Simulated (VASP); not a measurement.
A run of VASP 6.6.1:

File INCAR:

```
SYSTEM = ZrH
PREC = Accurate
ENCUT = 500
EDIFF = 1E-6
ISMEAR = 0
SIGMA = 0.02
LREAL = .FALSE.
LASPH = .TRUE.
NELM = 100
ALGO = Normal
ISIF = 2
LWAVE = .FALSE.
LCHARG = .FALSE.
GGA = PE
NBANDS = 21
```

KPOINTS

```
regular mesh
0
G
  4 4 3
  0 0 0
```

POSCAR

```
ZrH
1.0
    3.2427916985      0.0000000000      0.0000000000
    0.0000000000      3.2427916985      0.0000000000
    0.0000000000      0.0000000000      4.9480000000
Zr H
2 2
Direct
    0.5000000000      0.0000000000      0.5000000000
    0.0000000000      0.5000000000      0.0000000000
    0.0000000000      0.0000000000      0.2500000000
    0.0000000000      0.0000000000      0.7500000000
```

Potentials or basis: VASP PAW PBE potentials, release 64 (Zr_sv_GW, H_GW).

The run is started by

```bash
$ cat potpaw_PBE.64/Zr_sv_GW/POTCAR potpaw_PBE.64/H_GW/POTCAR > POTCAR
$ mpirun -np 1 vasp_std > vasp.out
```

Hardware: 1 thread of AMD EPYC 9R14 (Zen 4), with other jobs on the host.

Q: Estimate the wall time of this run.

A: It took 13 s on 1 thread of AMD EPYC 9R14 (Zen 4), on a shared host, peak memory 0.13 GiB. Counts: scf iterations 13, k points 12.
